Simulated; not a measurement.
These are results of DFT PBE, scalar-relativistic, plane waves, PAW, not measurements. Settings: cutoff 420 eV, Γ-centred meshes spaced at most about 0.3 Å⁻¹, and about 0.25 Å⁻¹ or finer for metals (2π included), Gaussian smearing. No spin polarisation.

Temperature and zero-point effects are left out.

Compare these two cells of InSb, each relaxed at this level.

A.

Space group Cmcm (No. 63). a = 6.102 Å, b = 6.254 Å, c = 18.445 Å, α = 90.00°, β = 90.00°, γ = 90.00°
```
atom  site  symmetry       x       y       z
  In    4c       m2m  0.5000  0.4304  0.2500
  In    8f       m..  0.5000  0.0692  0.4090
  Sb    4c       m2m  0.5000  0.9337  0.2500
  Sb    8f       m..  0.5000  0.5681  0.4247
```

B.

Space group F-43m (No. 216). a = 6.635 Å, b = 6.635 Å, c = 6.635 Å, α = 90.00°, β = 90.00°, γ = 90.00°
```tsv
atom	site	symmetry	x	y	z
In	4a	-43m	0.0000	0.0000	0.0000
Sb	4c	-43m	0.2500	0.2500	0.2500
```

Question: Which form is favoured at zero pressure, and by what margin per atom?

Answer: B is lower, by 119 meV/atom. A has space group Cmcm (No. 63), 29.3 Å³/atom and no gap on its mesh; B has the zinc blende type, space group F-43m (No. 216), 36.5 Å³/atom and no gap. Counting Sb atoms around In (those within 1.25 times the shortest such distance or 1.15 times the sum of covalent radii; a plus sign parts nearer from farther groups; a slash parts the counts of unlike sites), A has In 5+1/6 and B has In 4. A holds Sb–Sb pairs (shortest 2.91 Å); in B the shortest Sb–Sb distance is 4.69 Å. The lower one is the more open, so pressure narrows the difference. In A, around In on a site of symmetry m2m lie 4 Sb at 3.05–3.15 Å, 2 Sb at 3.34 Å and 2 In at 3.70 Å; In on a site of symmetry m is surrounded by 5 Sb at 3.05–3.15 Å, 1 In at 3.47 Å, 1 In at 3.70 Å and 1 Sb at 3.82 Å; around Sb on a site of symmetry m2m lie 6 In at 3.05–3.15 Å; 1 more site not described. In B, In is surrounded by 4 Sb at 2.87 Å; around Sb lie 4 In at 2.87 Å. Origin: A, reached from a Materials Project cell; B, reached from a cell as deposited in COD, among other starts. Shaken at random and relaxed again, B came back. Checks on B: no imaginary mode at Γ (other wave vectors untested).

Spin–orbit coupling, which can matter for Sb, is left out. The zero gap of F-43m may come from the functional, which often closes small gaps.

The preference for the zinc blende form fits the octet rule: eight valence electrons per InSb pair fill the bonding states of a tetrahedral sp³ network, with four short, polar In–Sb bonds around each atom. The Cmcm form packs its atoms more tightly, yet its nearest In–Sb contacts lengthen from 2.87 Å to 3.05–3.15 Å, as expected when similar numbers of bonding electrons are shared among more neighbours. Its Sb–Sb contacts at 2.91 Å are short enough for real homopolar bonding, which probably gives up some of the polar stabilisation of In–Sb bonds. Density is thus gained at the expense of strong directional bonding.

The missing gap in both cells doesn't make them equally metallic. Zinc blende InSb is known to be a narrow-gap semiconductor, and PBE probably places its s-like conduction edge too low relative to the p-like valence edge. The energy ordering agrees with the known ambient structure, but whether Cmcm ever becomes the ground state under compression also depends on competing dense phases not compared here.
